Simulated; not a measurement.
# LiTiTe2: the cost of one run

Computed with an electronic-structure code (DFT PBE, with the methods named in each step, unless a step's input says otherwise).

## Step 1: The structure to begin with

Symmetry: P-3m1, No. 164, trigonal system. The conventional cell has a = 4.002 Å, b = 4.002 Å, c = 6.879 Å, α = 90.00°, β = 90.00°, γ = 120.00°. Around Li (site symmetry -3m) lie 6 Te at 2.93 Å. Around Ti (site symmetry -3m) lie 6 Te at 2.83 Å. Te (site symmetry 3m) has 3 Ti at 2.83 Å and 3 Li at 2.93 Å in its first shell of neighbours.

As a file:

```
Li Ti Te
1.0
     4.00215    0.00000    0.00000
    -2.00107    3.46596    0.00000
     0.00000    0.00000    6.87855
Li Ti Te
1 1 2
Direct
  0.00000 0.00000 0.50000
  0.00000 0.00000 0.00000
  0.33333 0.66667 0.23864
  0.66667 0.33333 0.76136
```

Atoms are numbered in the order of the input: Li1, Ti2, Te3, Te4.

## Step 2: Free moments, LAPW

Input file input.yaml:

```yaml
crystal:
  lattice:
    - [4.0021455302, 0.0, 0.0]
    - [-2.0010727651, 3.4659596988, 0.0]
    - [0.0, 0.0, 6.87854798]
  atoms:
    - { symbol: Li, position: [0.0, 0.0, 0.5] }
    - { symbol: Ti, position: [0.0, 0.0, 0.0], spin: 0.8 }
    - { symbol: Te, position: [0.3333333333, 0.6666666667, 0.23863635] }
    - { symbol: Te, position: [0.6666666667, 0.3333333333, 0.76136365] }
magnetization:
  spin_polarized: true
kpoints:
  mp_grid: { grid: [10, 10, 5] }
scf:
  occupations: { method: fermi_dirac, width: 0.05 }
  lower_state_search: "off"
hamiltonian:
  xc: pbe
  pseudopotentials: { kind: all_electron, lapw: { basis_error: 0.001 } }
output:
  forces: true
  stress: true
  eigenvalues: false
  populations: true
  dos: { projected: true, de: 0.1, e_range: [-8, 5] }
```

The run is started by

```bash
$ dft run input.yaml --threads 2 --pin off --max-ram 6144MiB --backend cpu --events-out ev --progress --plain --runs-dir out
```

What time and memory should one allow on 2 threads of Intel Xeon 6975P-C (Granite Rapids), shared host?

About 29 s, with a peak of 0.91 GiB.
